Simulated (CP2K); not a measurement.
# Ag in CP2K: the effect of dispersion

Ag:

```
Ag
1.0
     2.93000    0.00000    0.00000
    -1.46500    2.53745    0.00000
     0.00000    0.00000    4.79000
Ag
2
Direct
  0.66667 0.33333 0.75000
  0.33333 0.66667 0.25000
```

This isn't the form of Ag at room conditions, which is fcc.

Alike in all runs:

* Program: CP2K 2026.2
* Task: single point
* Functional: RPBE
* Potentials or basis: POTENTIAL_UZH Ag GTH-PBE-q11; TZVP-MOLOPT-PBE-GTH basis
* Density cutoff: 6123 eV
* k mesh: 10 × 10 × 6
* Occupations: fermi-dirac, width 0.05 eV
* Spin: no spin polarisation

```csv
dispersion,pressure (GPa)
none,3.2
D3,0.2
D3(BJ),-29.3
D4,?
D3(BJ)+ATM,-28.6
```

Problem. What does the run with dispersion D4 give?

Solution. Pressure -5.6 GPa.

Caveats: the potentials were made for another functional, which shifts forces and pressure; the basis of atomic orbitals isn't converged, which shifts pressures, moduli and gaps; pairwise dispersion overbinds metals, which lowers pressure and volume (some runs); the pressure on the cell as given is tens of GPa (some runs).

Run times: 5 timed runs behind this (inputs of 2 atoms) took 1.7 to 2 min of wall time each (median 1.7 min), on one thread of Arm Neoverse V1. For example: RPBE+D3(BJ) single point, 1.7 min; RPBE+D4 single point, 1.8 min. Each time covers all that its run computed. The hosts were shared, so the times are rough.
